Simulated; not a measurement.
The system is FePt (Tetraferroplatinum).

```xyz
2
Lattice="2.7235 0.0000 0.0000 0.0000 2.7235 0.0000 0.0000 0.0000 3.7200" Properties=species:S:1:pos:R:3 pbc="T T T"
Pt    1.3618    1.3618    1.8600
Fe    0.0000    0.0000    0.0000
```

The cell isn't the ideal one: strain_z_fixed_volume = 0.

Base run:

| Item | Value |
| --- | --- |
| Program | unnamed code |
| Functional | PBEsol |
| Potentials or basis | all-electron LAPW, scalar-relativistic |
| Cutoff | 282 eV (chosen from the basis error) |
| Basis error allowed | 0.001 eV/atom |
| k mesh | 10 × 10 × 7 |
| Occupations | fermi-dirac, width 0.05 eV |
| Spin | collinear spin, ferromagnetic start |
| Starting moments | [0.0, 3.0] μB |

Its results: pressure -6.0 GPa; net moment 3.28 μB per cell; site moments Pt +0.37; Fe +2.96 μB.

**Question.** After a change of settings the same cell gave: pressure 2.4 GPa; net moment 3.60 μB per cell; site moments Pt +0.40; Fe +3.30 μB. Which change was it?
A. functional from PBEsol to r2SCAN
B. functional from PBEsol to LDA
C. functional from PBEsol to PBE

**Answer.** A.

Wall time of the runs with 2 atoms in the input: PBE band structure, 54 s; LDA band structure, 56 s; PBEsol single point, 96 s; r2SCAN band structure, 1.8 min. They ran on 2 threads of Arm Neoverse V1 or Intel Xeon at 2.5 GHz (Skylake/Cascade Lake). This isn't a like-for-like benchmark. The hosts were shared, and the program was a development build.
